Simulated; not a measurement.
## LiHg: pressure and energy less free atoms as volume per atom varies

Results calculated with an electronic-structure code, not measured. Periodic Kohn-Sham DFT of a crystal at fixed atoms; pressure and stress are positive in compression; the energy is the free energy less that of spherical unpolarised free atoms; site moments are those in the method's own spheres, positive along +z.

Cell of the first row (space group Pm-3m, No. 221):
```
LiHg
1.0
      3.2199     0.0000     0.0000
      0.0000     3.2199     0.0000
      0.0000     0.0000     3.2199
Li Hg
1 1
Direct
  0.00000 0.00000 0.00000
  0.50000 0.50000 0.50000
```

Settings of every row: method all-electron LAPW; functional PBEsol; relativity scalar; k mesh 12x12x12; filling fermi-dirac; smearing width 0.05 eV; basis error target 0.25 meV/atom; nucleus gaussian.

Atom start moment: 0 on all atoms.

Limits: no spin-orbit coupling on heavy atoms.

| row | volume per atom (Å³) | pressure (GPa) | energy less free atoms (eV/atom) |
| --- | --- | --- | --- |
| 1 | 16.692 | 1.524 | -1.6898 |
| 2 | 17.047 | 0.567 | -1.6921 |
| 3 | 17.402 | -0.277 | -1.6924 |
| 4 | 17.579 | -0.661 | -1.6919 |
| 5 | 17.757 | -1.021 | -1.691 |
| 6 | 17.935 | -1.359 | -1.6896 |
| 7 | 18.112 | -1.676 | -1.6879 |
| 8 | 18.467 | ? | ? |
| 9 | 18.822 | -2.733 | -1.678 |

Question: what pressure and energy less free atoms should row 8 give?

Worked fit of pressure. Take u = (V_r/V)^(2/3) − 1 with V_r = 17.668 Å³ an atom, which is twice the finite (Eulerian) strain; such expansions in the strain, on which the Birch-Murnaghan equation of state is built, carry the rest volume and the bulk modulus. The shown rows have u = 0.03861, 0.02414, 0.01016, 0.00337, -0.00334, -0.00995, -0.01641, -0.0413. Least squares give pressure = −0.8442 + 53.794 × u + 195.08 × u² GPa; a straight line predicts inner rows, each left out in turn, worse (root mean square 0.093 against 0.0013 GPa). The rows lie off it by 0.000, -0.001, 0.001, 0.000, 0.001, 0.001, -0.002, 0.000. The pressure vanishes at u = 0.0149, or V = 17.28 Å³ an atom, and there the bulk modulus at fixed shape and fractions is B = −V dP/dV = (2/3)(1 + u) dP/du = 40.3 GPa. The withheld row has u = -0.02906, so the fit gives −0.8442 + 53.794 × (-0.02906) + 195.08 × (-0.02906)² = -2.243 GPa.

The calculation gave -2.248 GPa. The fit lies 0.005 GPa (0.12 % of the column's range) above it; its largest miss of a shown row is 0.002 GPa.

Worked fit of energy less free atoms. Take u = (V_r/V)^(2/3) − 1 with V_r = 17.668 Å³ an atom, which is twice the finite (Eulerian) strain; such expansions in the strain, on which the Birch-Murnaghan equation of state is built, carry the rest volume and the bulk modulus. The shown rows have u = 0.03861, 0.02414, 0.01016, 0.00337, -0.00334, -0.00995, -0.01641, -0.0413. Least squares give energy less free atoms = −1.69147 − 0.1407 × u + 4.635 × u² + 3.4 × u³ eV/atom; a parabola predicts inner rows, each left out in turn, worse (root mean square 6.4e-05 against 3.9e-05 eV/atom). The rows lie off it by 0.0000, 0.0000, 0.0000, 0.0000, -0.0001, 0.0000, 0.0000, 0.0000. Its lowest point lies at u = 0.0149, or V = 17.28 Å³ an atom, and the curvature there gives the bulk modulus at fixed shape and fractions, B = (4/9)(1 + u)² E″(u)/V = 40.6 GPa. The withheld row has u = -0.02906, so the fit gives −1.69147 − 0.1407 × (-0.02906) + 4.635 × (-0.02906)² + 3.4 × (-0.02906)³ = -1.6836 eV/atom.

The calculation gave -1.6836 eV/atom. The fit meets it to the printed digit.

Cost: 9 timed runs behind this (inputs of 2 atoms) took 8.6 to 17 s of wall time each (median 9.3 s), on one thread of Arm Neoverse V1 or Intel Xeon 6975P-C (Granite Rapids). Launch command of the longest: `dft run input.yaml --threads 1 --pin off --max-ram 2048MiB --backend cpu --events-out ev --progress --plain --runs-dir out`. The hosts were shared, and the program was a development build.
